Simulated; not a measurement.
Equilibrium volume of HgPd by functional

```cif
data_structure
_symmetry_space_group_name_H-M 'P4/mmm'
_symmetry_Int_Tables_number 123
_cell_length_a 3.0614
_cell_length_b 3.0614
_cell_length_c 3.7748
_cell_angle_alpha 90.000
_cell_angle_beta 90.000
_cell_angle_gamma 90.000
_cell_volume 35.38
loop_
_atom_site_label
_atom_site_type_symbol
_atom_site_symmetry_multiplicity
_atom_site_Wyckoff_symbol
_atom_site_fract_x
_atom_site_fract_y
_atom_site_fract_z
_atom_site_occupancy
Hg1 Hg 1 a 0.00000 0.00000 0.00000 1
Pd1 Pd 1 d 0.50000 0.50000 0.50000 1
```

The runs use the primitive cell with vectors (3.061, 0.000, 0.000), (0.000, 3.061, 0.000), (0.000, 0.000, 3.775) Å, to which the k mesh refers.

The cell is the one relaxed in the Materials Project (mp-2685), not relaxed further here; entries there can be hypothetical.

Spin polarisation is left out, and whether a magnetic state lies lower isn't shown here.

No spin–orbit coupling, which matters for the heavy atoms here.

All-electron LAPW, scalar-relativistic.

The runs use a Γ-centred 12×12×10 k mesh, Fermi–Dirac smearing of 0.08 eV, basis error target 0.5 meV/atom, no spin polarisation.

With r²SCAN, a Birch–Murnaghan fit over five volumes gives V0 = 17.49 Å³/atom, B0 = 128.9 GPa and B0′ = 5.91. At the listed cell (17.69 Å³/atom) the functionals give these pressures:

| functional | P (GPa) |
| --- | --- |
| r²SCAN | -1.42 |
| LDA | -9.85 |
| PBEsol | -5.55 |
| PBE | 2.04 |

**Question.** Taking the stiffness at this cell, B = B0 + B0′P = 120.5 GPa, to hold for all functionals, estimate each one's zero-pressure volume for this shape.

**Answer.** Murnaghan's form from the cell, V0 = V (1 − B0′P/B)^(−1/B0′), gives LDA 16.55, PBEsol 16.98, PBE 18.01 Å³/atom, against 17.49 for r²SCAN; in length, LDA -1.8 %, PBEsol -1.0 %, PBE +1.0 % from r²SCAN. Each functional's own stiffness differs, by 20 to 30 % at times, and the shifts of volume are uncertain by as much.

**Question.** A second LDA run at V/V(cell) = 1.04 gives -13.49 GPa. Use both LDA points to improve its estimate.

**Answer.** The mean modulus over that step is −ΔP/Δln V = 93 GPa. A Murnaghan curve with the same B0′ through both points has B0 = 162 GPa and V0 = 16.41 Å³/atom, which replaces the first estimate of 16.55.

**Question.** A second PBEsol run at V/V(cell) = 1.04 gives -9.48 GPa. Use both PBEsol points to improve its estimate.

**Answer.** The mean modulus over that step is −ΔP/Δln V = 100 GPa. A Murnaghan curve with the same B0′ through both points has B0 = 145 GPa and V0 = 16.94 Å³/atom, which replaces the first estimate of 16.98.

Time and hardware: 10 timed runs behind this (inputs of 2 atoms) needed 54 s to 1.8 min of wall time each (median 88 s), on one thread of Intel Xeon 6975P-C (Granite Rapids), where recorded. Launch command: `dft run input.yaml --threads 1 --pin off --max-ram 2048MiB --backend cpu --events-out ev --progress --plain --runs-dir out`. Some hosts were shared, so the times are rough. The program was a development build.
